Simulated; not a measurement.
## Clamped-ion strain scan in Ca$_{2}$AsI

The calculation used an electronic-structure code, DFT LDA, scalar-relativistic, plane waves, PAW. Settings: plane waves to 420 eV, k-mesh 6×6×6 (Γ-centred), Gaussian smearing 0.05 eV. Spin–orbit coupling is left out, which matters for the heavy elements here. No spin polarisation. Energies are free energies at this smearing, counted from the undisturbed cell; pressure is positive in compression.

The starting cell (as given, not relaxed at this level; it stands at -3.0 GPa, and it needn't be the usual structure):

```
Ca As I
1.0
     2.19850    1.26930    7.43000
    -2.19850    1.26930    7.43000
     0.00000   -2.53861    7.43000
Ca As I
2 1 1
Direct
  0.23130 0.23130 0.23130
  0.76870 0.76870 0.76870
  0.50000 0.50000 0.50000
  0.00000 0.00000 0.00000
```

The cell is strained by ε times the Voigt pattern (1, 0, 0, 0, 0, 0) (xx, yy, zz, yz, xz, xy; engineering shear) with fractional coordinates fixed.

```
      ε  ΔE (meV/atom)
-0.1000           15.0
-0.0750           -5.4
-0.0500          -13.5
-0.0250          -11.2
 0.0000            0.0
 0.0250           18.8
 0.0500           44.2
 0.0750           74.9
 0.0875           92.1
 0.1000          110.3
```

(1) Predict the gap on the mesh (eV) at each point.

Answers

(1)
| ε | gap on the mesh (eV) |
| --- | --- |
| -0.1000 | 0.87 |
| -0.0750 | 1.06 |
| -0.0500 | 1.22 |
| -0.0250 | 1.34 |
| 0.0000 | 1.46 |
| 0.0250 | 1.45 |
| 0.0500 | 1.43 |
| 0.0750 | 1.40 |
| 0.0875 | 1.38 |
| 0.1000 | 1.37 |

Cost: 10 of the runs behind this (LDA single point; inputs of 4 atoms) took 6.5 to 25 s of wall time each (median 19 s), on one thread of Arm Neoverse V1 or Arm Neoverse V2. Launch command: `dft run input.yaml --threads 1 --pin off --max-ram 2560MiB --backend cpu --events-out ev --progress --plain --runs-dir out`. The hosts were shared, so the times are rough. The program was a development build.
